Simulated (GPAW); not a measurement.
YN, 2 atoms in the cell. The typed cell holds 2 atoms: a = 3.745 Å, b = 3.745 Å, c = 3.745 Å, α = 60.00°, β = 60.00°, γ = 60.00°. The cell comes from a database or a generator and needn't be the stable form of this composition. The cell isn't the ideal one: atoms moved at random, drawn with an rms of 0.05 Å.

- Program: GPAW 26.7.0
- Task: single point
- Functional: PBE
- Potentials or basis: GPAW PAW data sets (gpaw-data 1.2.1)
- Cutoff: 800 eV
- Basis: pw
- k mesh: 9 × 9 × 9
- Occupations: fermi-dirac, width 0.05 eV
- Spin: no spin polarisation
- Maxiter: 150

Potentials or basis: GPAW PAW data sets (gpaw-data 1.2.1), pw.

The run is started by

```bash
$ OMP_NUM_THREADS=1 python run.py
```

Hardware: 1 thread of Arm Neoverse V1 (shared host).

Q: How long does it take, and how much memory?

A: Wall time 3.5 min on 1 thread of Arm Neoverse V1, with other jobs on the host, peak memory 0.5 GiB. Counts: scf iterations 10, plane waves 1932, bands 18, k points 365.
